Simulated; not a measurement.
# HfS: tests of the settings, part 2 of 3

This session on HfS sets out to relax the cell with several choices of dispersion correction.

DFT PBE, scalar-relativistic, plane waves, PAW for the base; runs at other levels say so in their headings and inputs. Steps at another level of theory say so in their titles or inputs.

**4. Relaxation, dispersion correction: D3(BJ)+ATM**

Input file input.yaml:

```yaml
crystal:
  lattice:
    - [3.3851959966, 0.0, 0.0]
    - [-1.6925979983, 2.9316657298, 0.0]
    - [0.0, 0.0, 3.42923596]
  atoms:
    - { symbol: Hf, position: [0.0, 0.0, 0.0] }
    - { symbol: S, position: [0.6666666667, 0.3333333333, 0.5] }
basis:
  ecutwfc: 420
kpoints:
  mp_grid: { grid: [12, 12, 12] }
hamiltonian:
  xc: pbe
  dispersion: d3bjatm
scf:
  occupations: { method: gaussian, width: 0.1 }
output:
  forces: true
  stress: true
  eigenvalues: true
relax:
  adjacent_minimum: "off"
  f_tol: 0.01
  max_steps: 60
  cell: { stress_tol: 0.05 }
```

Run with:

```bash
$ dft run input.yaml --threads 1 --pin off --max-ram 2560MiB --backend cpu --events-out ev --progress --plain --runs-dir out
```

The log of the run:

```text
Warning: RAYON_NUM_THREADS=1 ignored (pool sized by the plan → 1); use --threads N
Engine: dft, x86_64-unknown-linux-gnu
Pseudopotentials: kind: paw
Pseudopotential: Hf, paw, valence charge 26, recommended cutoff 420 eV (normal), Hf.paw
Pseudopotential: S, paw, valence charge 6, recommended cutoff 420 eV (normal), S.paw
Functional definition: PBE
  parameter kappa = 0.804
  parameter beta = 0.06672455060314922
  exchange = pbe_x(kappa = kappa, mu = beta*pi^2/3)
  correlation = pbe_c(beta = beta)
Crystal: 2 atoms, lattice volume = 34.033 Å³
Basis set: ecut = 420 eV, 671 PW (Γ), exchange–correlation on 48×48×48 points (8 copies of the dense FFT grid, shifted against one another)
Bands: 20, of which v1, the nominal top of the filled ones, is band 16 counted from 1 (15 counted from 0)
Symmetry: 12 space group operations
Space group: P-6m2 (ITA 187), of the structure as read, at distance tolerance 3.2e-5 Å
k-points: 133 of 1728 (time reversal used)
Non-local potential: Hf, projectors of the file, l = 0: 3, l = 1: 2, l = 2: 2, l = 3: 3
Non-local potential: S, projectors of the file, l = 0: 2, l = 1: 2, l = 2: 2
PAW form: soft (Blöchl's): semilocal exchange-correlation on the pseudo side does not see the compensation charge
PAW one-centre angular grid: Hf, 590 points (default); XC on 64 Gauss nodes
PAW one-centre angular grid: S, 110 points (default); XC on 64 Gauss nodes
Initial density: superposition of atomic densities (neutral atoms: chi_scale 0, normalization atom), corrected by the library's trained network
Initial wavefunctions: pseudopotential atomic-orbital guess
Functional: x = pbe(κ = 0.804, μ = 0.2195149727645171), c = pbe(β = 0.06672455060314922)
SCF iter   1: F=—  HF=-16627.293874 eV  |F-HF|=—  |Δ(HF+E_count)|=         —  Δρ=5.62e-3  dr2=1.28e-2  ethr=1.77e-3  ⟨swp⟩=5.0  Hψ=11464  notcnv=0
preconditioner: auto → none  [metal: Δε(μ)=0.064 eV  Ē_g=17.276 eV  σ=0.100 eV  W_gap=0.34  n_scr=8 (ndim 8)  ℏωp=34.9 eV  f_vac=0.000  D(μ)=0.11/eV (n_scr^D=0)  sad-step TF]
SCF iter   2: F=—  HF=-16627.291785 eV  |F-HF|=—  |Δ(HF+E_count)|=   2.09e-3  Δρ=3.48e-3  dr2=5.25e-3  ethr=4.00e-5  ⟨swp⟩=1.1  Hψ=3739  notcnv=0
SCF iter   3: F=—  HF=-16627.291377 eV  |F-HF|=—  |Δ(HF+E_count)|=   4.08e-4  Δρ=1.55e-3  dr2=1.32e-3  ethr=1.64e-5  ⟨swp⟩=2.0  Hψ=4593  notcnv=0
SCF iter   4: F=—  HF=-16627.290603 eV  |F-HF|=—  |Δ(HF+E_count)|=   7.74e-4  Δρ=2.67e-4  dr2=1.13e-5  ethr=4.13e-6  ⟨swp⟩=2.0  Hψ=4768  notcnv=0
SCF iter   5: F=—  HF=-16627.290647 eV  |F-HF|=—  |Δ(HF+E_count)|=   4.34e-5  Δρ=5.03e-5  dr2=1.10e-6  ethr=3.54e-8  ⟨swp⟩=2.0  Hψ=4789  notcnv=0
SCF iter   6: F=—  HF=-16627.290646 eV  |F-HF|=—  |Δ(HF+E_count)|=   6.58e-7  Δρ=3.40e-5  dr2=5.44e-7  ethr=3.44e-9  ⟨swp⟩=2.0  Hψ=4791  notcnv=0
SCF iter   7: F=-16627.290646 eV  HF=-16627.290646 eV  |F-HF|=7.47e-9  |Δ(HF+E_count)|=   1.99e-7  Δρ=5.54e-6  dr2=6.29e-9  ethr=3.13e-10  ⟨swp⟩=3.1  Hψ=11452  notcnv=0
SCF 1 converged in 7 iterations: F = -16627.290646 eV  dr2 = 6.29e-9
relax step   1: F+E_penalty+E_count = -16627.29064592 eV  Δ(F+E_penalty+E_count) = +0.000e0 eV  max|allowed force component| = 4.279e-17 eV/Å  Δτ_max = 0.0000 Å  P = -1.707 GPa  Ω = 34.033 Å³  (7 SCF iters, dr2 threshold 1.00e-7 eV, accepted)
Crystal: 2 atoms, lattice volume = 33.266 Å³
Basis set: ecut = 420 eV, 647 PW (Γ), exchange–correlation on 48×48×48 points (8 copies of the dense FFT grid, shifted against one another)
Initial density: handed on by an earlier stage of this run
Initial wavefunctions: those handed on with the density
iter 1 solved again at ethr=5.93e-6 eV; its pass at ethr=3.10e-3 eV (dr2=1.90e-3 eV) is discarded
SCF iter   1: F=—  HF=-16627.290526 eV  |F-HF|=—  |Δ(HF+E_count)|=         —  Δρ=1.85e-3  dr2=1.92e-3  ethr=5.93e-6  ⟨swp⟩=1.1  Hψ=14620  notcnv=0
preconditioner: auto → none  [metal: Δε(μ)=0.068 eV  Ē_g=17.354 eV  σ=0.100 eV  W_gap=0.34  n_scr=8 (ndim 8)  ℏωp=35.3 eV  f_vac=0.000  D(μ)=0.13/eV (n_scr^D=0)]
SCF iter   2: F=—  HF=-16627.289858 eV  |F-HF|=—  |Δ(HF+E_count)|=   6.68e-4  Δρ=7.17e-4  dr2=1.38e-4  ethr=5.93e-6  ⟨swp⟩=2.0  Hψ=4241  notcnv=0
SCF iter   3: F=—  HF=-16627.289868 eV  |F-HF|=—  |Δ(HF+E_count)|=   1.01e-5  Δρ=2.84e-4  dr2=2.28e-5  ethr=4.31e-7  ⟨swp⟩=2.0  Hψ=4381  notcnv=0
SCF iter   4: F=—  HF=-16627.289867 eV  |F-HF|=—  |Δ(HF+E_count)|=   1.57e-6  Δρ=1.06e-4  dr2=1.48e-6  ethr=7.14e-8  ⟨swp⟩=2.0  Hψ=4150  notcnv=0
SCF iter   5: F=—  HF=-16627.289867 eV  |F-HF|=—  |Δ(HF+E_count)|=   8.29e-7  Δρ=3.92e-5  dr2=2.54e-7  ethr=6.25e-10  ⟨swp⟩=6.1  Hψ=13528  notcnv=0
SCF iter   6: F=-16627.289867 eV  HF=-16627.289867 eV  |F-HF|=5.00e-9  |Δ(HF+E_count)|=   2.26e-8  Δρ=6.79e-6  dr2=5.99e-9  ethr=6.25e-10  ⟨swp⟩=4.2  Hψ=9550  notcnv=0
SCF 2 converged in 6 iterations: F = -16627.289867 eV  dr2 = 5.99e-9
relax step   2: F+E_penalty+E_count = -16627.28986740 eV  Δ(F+E_penalty+E_count) = +7.785e-4 eV  max|allowed force component| = 2.776e-17 eV/Å  Δτ_max = 0.0000 Å  P = +1.698 GPa  Ω = 33.266 Å³  energy of the carried Pulay correction = +1.744e-4 eV  (6 SCF iters, dr2 threshold 2.00e-7 eV, rejected (line search))
Crystal: 2 atoms, lattice volume = 33.665 Å³
iter 1 solved again at ethr=2.15e-6 eV; its pass at ethr=3.10e-3 eV (dr2=6.89e-4 eV) is discarded
SCF iter   1: F=—  HF=-16627.293353 eV  |F-HF|=—  |Δ(HF+E_count)|=         —  Δρ=1.08e-3  dr2=6.34e-4  ethr=2.15e-6  ⟨swp⟩=2.1  Hψ=14379  notcnv=0
preconditioner: auto → none  [metal: Δε(μ)=0.085 eV  Ē_g=17.336 eV  σ=0.100 eV  W_gap=0.42  n_scr=8 (ndim 8)  ℏωp=35.1 eV  f_vac=0.000  D(μ)=0.11/eV (n_scr^D=0)]
SCF iter   2: F=—  HF=-16627.293130 eV  |F-HF|=—  |Δ(HF+E_count)|=   2.23e-4  Δρ=4.04e-4  dr2=4.15e-5  ethr=1.98e-6  ⟨swp⟩=2.0  Hψ=4251  notcnv=0
SCF iter   3: F=—  HF=-16627.293158 eV  |F-HF|=—  |Δ(HF+E_count)|=   2.75e-5  Δρ=1.60e-4  dr2=8.18e-6  ethr=1.30e-7  ⟨swp⟩=2.0  Hψ=4301  notcnv=0
SCF iter   4: F=—  HF=-16627.293155 eV  |F-HF|=—  |Δ(HF+E_count)|=   2.60e-6  Δρ=6.50e-5  dr2=5.30e-7  ethr=2.55e-8  ⟨swp⟩=2.0  Hψ=4196  notcnv=0
SCF iter   5: F=—  HF=-16627.293156 eV  |F-HF|=—  |Δ(HF+E_count)|=   1.12e-6  Δρ=2.15e-5  dr2=7.85e-8  ethr=1.66e-9  ⟨swp⟩=2.0  Hψ=4789  notcnv=0
SCF iter   6: F=—  HF=-16627.293156 eV  |F-HF|=—  |Δ(HF+E_count)|=   2.61e-8  Δρ=3.73e-6  dr2=1.80e-9  ethr=2.45e-10  ⟨swp⟩=2.0  Hψ=4670  notcnv=0
SCF iter   7: F=—  HF=-16627.293156 eV  |F-HF|=—  |Δ(HF+E_count)|=  5.20e-10  Δρ=6.17e-7  dr2=5.58e-11  ethr=5.61e-12  ⟨swp⟩=2.0  Hψ=4231  notcnv=0
SCF iter   8: F=-16627.293156 eV  HF=-16627.293156 eV  |F-HF|=3.64e-12  |Δ(HF+E_count)|=  1.82e-11  Δρ=8.40e-8  dr2=9.93e-13  ethr=1.00e-12  ⟨swp⟩=5.1  Hψ=11680  notcnv=0
SCF 3 converged in 8 iterations: F = -16627.293156 eV  dr2 = 9.93e-13
relax step   3: F+E_penalty+E_count = -16627.29315619 eV  Δ(F+E_penalty+E_count) = -2.510e-3 eV  max|allowed force component| = 2.429e-17 eV/Å  Δτ_max = 0.0000 Å  P = -0.103 GPa  Ω = 33.665 Å³  energy of the carried Pulay correction = +8.334e-5 eV  (8 SCF iters, accepted)
Crystal: 2 atoms, lattice volume = 33.648 Å³
iter 1 solved again at ethr=2.82e-9 eV; its pass at ethr=3.10e-3 eV (dr2=9.02e-7 eV) is discarded
SCF iter   1: F=—  HF=-16627.293135 eV  |F-HF|=—  |Δ(HF+E_count)|=         —  Δρ=4.31e-5  dr2=8.06e-7  ethr=2.82e-9  ⟨swp⟩=2.1  Hψ=14123  notcnv=0
preconditioner: auto → none  [metal: Δε(μ)=0.090 eV  Ē_g=17.335 eV  σ=0.100 eV  W_gap=0.45  n_scr=8 (ndim 8)  ℏωp=35.1 eV  f_vac=0.000  D(μ)=0.11/eV (n_scr^D=0)]
SCF iter   2: F=—  HF=-16627.293170 eV  |F-HF|=—  |Δ(HF+E_count)|=   3.50e-5  Δρ=1.64e-5  dr2=7.66e-8  ethr=2.52e-9  ⟨swp⟩=2.0  Hψ=3979  notcnv=0
SCF iter   3: F=-16627.293170 eV  HF=-16627.293170 eV  |F-HF|=1.36e-8  |Δ(HF+E_count)|=   2.18e-8  Δρ=6.20e-6  dr2=1.56e-8  ethr=2.37e-10  ⟨swp⟩=4.0  Hψ=9504  notcnv=0
SCF 4 converged in 3 iterations: F = -16627.293170 eV  dr2 = 1.56e-8
relax step   4: F+E_penalty+E_count = -16627.29316982 eV  Δ(F+E_penalty+E_count) = -1.364e-5 eV  max|allowed force component| = 1.561e-16 eV/Å  Δτ_max = 0.0000 Å  P = -0.019 GPa  Ω = 33.648 Å³  energy of the carried Pulay correction = +8.726e-5 eV  (3 SCF iters, dr2 threshold 7.58e-8 eV, accepted)
Crystal: 2 atoms, lattice volume = 33.645 Å³
iter 1 solved again at ethr=1.12e-9 eV; its pass at ethr=3.10e-3 eV (dr2=3.59e-7 eV) is discarded
SCF iter   1: F=—  HF=-16627.293137 eV  |F-HF|=—  |Δ(HF+E_count)|=         —  Δρ=3.04e-5  dr2=3.68e-7  ethr=1.12e-9  ⟨swp⟩=2.1  Hψ=13966  notcnv=0
SCF iter   2: F=—  HF=-16627.293172 eV  |F-HF|=—  |Δ(HF+E_count)|=   3.51e-5  Δρ=1.15e-5  dr2=2.84e-8  ethr=1.12e-9  ⟨swp⟩=2.6  Hψ=4540  notcnv=0
SCF iter   3: F=—  HF=-16627.293172 eV  |F-HF|=—  |Δ(HF+E_count)|=   4.75e-9  Δρ=4.78e-6  dr2=7.82e-9  ethr=1.98e-11  ⟨swp⟩=5.0  Hψ=10180  notcnv=0
SCF iter   4: F=-16627.293172 eV  HF=-16627.293172 eV  |F-HF|=1.93e-10  |Δ(HF+E_count)|=   2.80e-9  Δρ=1.98e-6  dr2=3.56e-10  ethr=1.98e-11  ⟨swp⟩=4.1  Hψ=9307  notcnv=0
SCF 5 converged in 4 iterations: F = -16627.293172 eV  dr2 = 3.56e-10
relax step   5: F+E_penalty+E_count = -16627.29317171 eV  Δ(F+E_penalty+E_count) = -1.888e-6 eV  max|allowed force component| = 9.021e-17 eV/Å  Δτ_max = 0.0000 Å  P = -0.000 GPa  Ω = 33.645 Å³  energy of the carried Pulay correction = +8.803e-5 eV  (4 SCF iters, dr2 threshold 6.32e-9 eV, accepted)
Initial wavefunctions: pseudopotential atomic-orbital guess (no wavefunctions were taken with the density)
iter 1 solved again at ethr=1.91e-8 eV; its pass at ethr=3.10e-3 eV (dr2=6.10e-6 eV) is discarded
SCF iter   1: F=—  HF=-16627.293051 eV  |F-HF|=—  |Δ(HF+E_count)|=         —  Δρ=1.32e-5  dr2=7.95e-9  ethr=1.91e-8  ⟨swp⟩=3.1  Hψ=19528  notcnv=0
SCF iter   2: F=—  HF=-16627.293086 eV  |F-HF|=—  |Δ(HF+E_count)|=   3.54e-5  Δρ=8.84e-6  dr2=1.26e-8  ethr=2.48e-11  ⟨swp⟩=3.2  Hψ=6011  notcnv=0
SCF iter   3: F=—  HF=-16627.293086 eV  |F-HF|=—  |Δ(HF+E_count)|=   2.50e-9  Δρ=4.21e-6  dr2=1.29e-9  ethr=2.48e-11  ⟨swp⟩=2.0  Hψ=4795  notcnv=0
SCF iter   4: F=—  HF=-16627.293086 eV  |F-HF|=—  |Δ(HF+E_count)|=   1.49e-9  Δρ=1.72e-6  dr2=2.57e-10  ethr=4.02e-12  ⟨swp⟩=2.0  Hψ=4257  notcnv=0
SCF iter   5: F=-16627.293086 eV  HF=-16627.293086 eV  |F-HF|=3.27e-11  |Δ(HF+E_count)|=  3.02e-10  Δρ=4.72e-7  dr2=1.29e-11  ethr=1.00e-12  ⟨swp⟩=4.4  Hψ=13016  notcnv=0
SCF 6 converged in 5 iterations: F = -16627.293086 eV  dr2 = 1.29e-11
relax step   6: F+E_penalty+E_count = -16627.29308608 eV  Δ(F+E_penalty+E_count) = +8.563e-5 eV  max|allowed force component| = 9.021e-17 eV/Å  Δτ_max = 0.0000 Å  P = +0.000 GPa  Ω = 33.645 Å³  stress off target by 2.90e-4 GPa  SCF on the basis re-selected at this cell (its energy is not comparable with the rows above)  (5 SCF iters)
basis re-selected at this cell: Δ(F+E_penalty+E_count) = +8.563e-5 eV, ΔP = +0.000 GPa vs the last step (what re-selecting the basis moved, of the pressure what is left beyond the Pulay correction that the steps carried, after the strain that the cell walked since its last selection, with what the two solves' SCF thresholds leave and, on support functions, any second-order correction that the steps lacked; it is no measure of the basis error at this ecutwfc). This SCF's stress stands 2.90e-4 GPa from its target on what of the cell is left free (relax.cell.stress_tol is 5.00e-2 GPa) and its largest allowed force component is 9.02e-17 eV/Å (relax.f_tol is 1.00e-2 eV/Å): within both
SCF converged after 5 iterations
Free energy (F): -16627.293086 eV
Harris-Foulkes:  -16627.293086 eV  (|F-HF|=3.27e-11)
Internal energy: -16627.292543 eV  (E = F + TS)
E sigma→0 (E₀):  -16627.292815 eV
Entropy (-TS):   -0.000543 eV (-0.272 meV/atom)
Fermi energy:    18.888313 eV
--- Per-component energies (eV) ---
  E_band       = 48.601292
  E_kinetic    = 535.263123
  E_local      = -5636.494910  (includes V_loc(G=0)·N_el)
  E_nonlocal   = -1216.544079
  E_hartree    = 2651.722864
  E_xc         = -399.296442
  E_vxc        = -356.829932  (∫ρ·V_xc dr)
  E_paw        = -7527.317985  (= ΣΔE_a)
  E_vpaw       = 1419.761393  (= ΣTr[D̂ρ^β])
  E_aug_tail   = 0.000000  (compensation charges beyond the density's cutoff)
  E_ewald      = -5033.735328
  E_disp       = -0.889785  (pairwise vdW)
  E_smearing   = -0.000543  (= −TS)
  E_closure    = 0.000000  (closes the sum)
  Σ components = -16627.293086   (vs F -16627.293086, Δ=0.00e0)
--- Forces (eV/Å), atoms counted from 1 ---
  atom   1  Hf     0.00000000     0.00000000    -0.00000000
  atom   2  S      0.00000000     0.00000000    -0.00000000
  max |Σ_I F_I| component: 3.40e-16 eV/Å
--- Stress (GPa, compression-positive) ---
        0.000199       0.000000       0.000000
        0.000000       0.000199      -0.000000
        0.000000      -0.000000      -0.000290
  P = ⅓ Tr σ = 0.0000 GPa (0.000 kbar)
--- Band table (eV; the first three rows and the last of 133) ---
  k-point 0: bands = ["-43.6963", "-12.4715", "-12.2013", "-12.2013", "2.4626", "6.3302", "6.3334", "6.3334", "6.3354", "6.3354", "6.3733", "6.4182", "14.8647", "14.8647", "15.0121", "15.6879", "20.5667", "21.4756", "21.4756", "21.8516"]
  k-point 1: bands = ["-43.6958", "-12.4914", "-12.1997", "-12.1997", "2.5489", "6.3286", "6.3324", "6.3324", "6.3367", "6.3367", "6.3731", "6.4182", "14.1543", "14.8995", "14.8995", "16.4645", "20.6969", "20.6969", "20.7749", "22.5464"]
  k-point 2: bands = ["-43.6943", "-12.5455", "-12.1954", "-12.1954", "2.7949", "6.3245", "6.3295", "6.3295", "6.3406", "6.3406", "6.3722", "6.4182", "12.9988", "14.9941", "14.9941", "17.4596", "19.8847", "19.8847", "21.3063", "22.8712"]
  k-point 132: bands = ["-43.6672", "-12.6374", "-12.4590", "-12.4223", "4.3052", "6.3372", "6.3403", "6.3436", "6.3439", "6.3729", "6.4024", "6.4323", "11.5274", "12.2805", "13.7130", "18.5285", "21.4132", "22.8467", "23.0843", "24.6011"]
--- Relaxed structure (5 steps of the walk, 4 accepted, 1 SCFs on fresh bases) ---
  F+E_penalty+E_count = -16627.29308608 eV   max|allowed force component| = 9.021e-17 eV/Å   (the final SCF, on the basis selected at the relaxed cell)
  cell:  # Å, volume = 33.6453 Å³
    - [3.3651084496217467, 2.1459576571715488e-33, 6.03550591079498e-34]
    - [-1.6825542248108734, 2.9142694038620998, -2.970662564462921e-19]
    - [6.114025281560407e-34, -3.474851442800362e-19, 3.4308056298185363]
  atoms:
    - { symbol: Hf, position: [-3.700743415524894e-17, -4.379603319700091e-34, -3.305371903754632e-35] }
    - { symbol: S, position: [0.6666666666666666, 0.3333333333333333, 0.49999999999999994] }
```

It took 47 s on 1 thread of Intel Xeon at 2.70GHz, shared host; peak memory 0.43 GiB.

Relaxation path:

```csv
step,E - E(step 1) (eV/cell),largest force component (eV/Å),pressure (GPa),volume (Å³)
1,0.0000,0.0000,-1.71,34.03
2,0.0008,0.0000,1.70,33.27
3,-0.0025,0.0000,-0.10,33.67
4,-0.0025,0.0000,-0.02,33.65
5,-0.0025,0.0000,0.00,33.65
6,-0.0024,0.0000,0.00,33.65
```

Step 1 is the start. Step 6 repeats the geometry before it on a plane-wave basis chosen anew for that cell, so its energy need not be comparable with the rows above. Step 2 was tried and not accepted.

|  | before | after | change |
| --- | --- | --- | --- |
| a (Å) | 3.385 | 3.365 | -0.6 % |
| b (Å) | 3.385 | 3.365 | -0.6 % |
| c (Å) | 3.429 | 3.431 | 0.0 % |
| volume (Å³/atom) | 17.02 | 16.82 | -1.1 % |
| shortest distance (Å) | 2.600 | 2.592 | -0.3 % |
| space group (0.01 Å) | P-6m2 | P-6m2 | same |

Forces and stress were held to the start's 12 operations: a distortion of lower symmetry was not tested.

Read-out: -8313.6464 eV/atom at zero smearing, volume 16.82 Å³/atom and no gap on the mesh.

(Continued in part 3 of 3.)
